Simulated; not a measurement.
## InTeCl: field gradients at two levels of theory

Cell: a Materials Project structure (computed, not necessarily an observed phase), taken as it stands.

Space group P2_1/c (No. 14); a = 7.6216, b = 14.2931, c = 7.2035 Å, β = 93.09°.

| site | Wyckoff | site symmetry | x | y | z |
| --- | --- | --- | --- | --- | --- |
| In1 | 4e | 1 | 0.2038 | 0.0235 | 0.8704 |
| In5 | 4e | 1 | 0.1791 | 0.3105 | 0.8704 |
| Te9 | 4e | 1 | 0.8458 | 0.9987 | 0.7418 |
| Te13 | 4e | 1 | 0.3889 | 0.1719 | 0.7204 |
| Cl17 | 4e | 1 | 0.9368 | 0.2345 | 0.0149 |
| Cl21 | 4e | 1 | 0.6086 | 0.3987 | 0.7231 |

One atom of each set is listed.

First run. Method: Kohn–Sham DFT, PBE, plane waves and PAW, scalar-relativistic, 420 eV cutoff, Γ-centred 4×2×4 k-points, Fermi–Dirac smearing 0.02 eV.

```
site  V_zz (10²¹ V/m²)     η
 In1             -5.24  0.86
 In5              8.11  0.69
 Te9             -20.1  0.52
Te13             -21.9  0.51
Cl17             14.20  0.18
Cl21             16.51  0.09
```

Second run. The same atoms and settings, except that the functional is r2SCAN and the cutoff is 500 eV.

Task: Given the first result, estimate the second.

Result: 

```tsv
site	V_zz	η	change of V_zz
In1	-5.41	0.79	-0.17
In5	8.51	0.73	+0.40
Te9	-20.2	0.51	-0.09
Te13	-21.7	0.51	+0.10
Cl17	13.48	0.18	-0.72
Cl21	15.71	0.11	-0.80
```

The largest change of V_zz is on Cl21, from 16.51 to 15.71. In per cent, |V_zz| changes by +3 to +5 on In, 0 on Te, -5 on Cl (all sites that start above 0.5).

Without spin–orbit coupling the gradients at and beside Te can be off by some per cent, at some sites by more.

Cost: of two timed runs behind this (inputs of 24 atoms), the shorter needed 6 min of wall time and the longer 19 min, on one thread of Arm Neoverse V1. Launch command: `dft run input.yaml --threads 1 --pin off --max-ram 3072MiB --backend cpu --events-out ev --progress --plain --runs-dir out`. The hosts were shared, so the times are rough. The program was a development build.
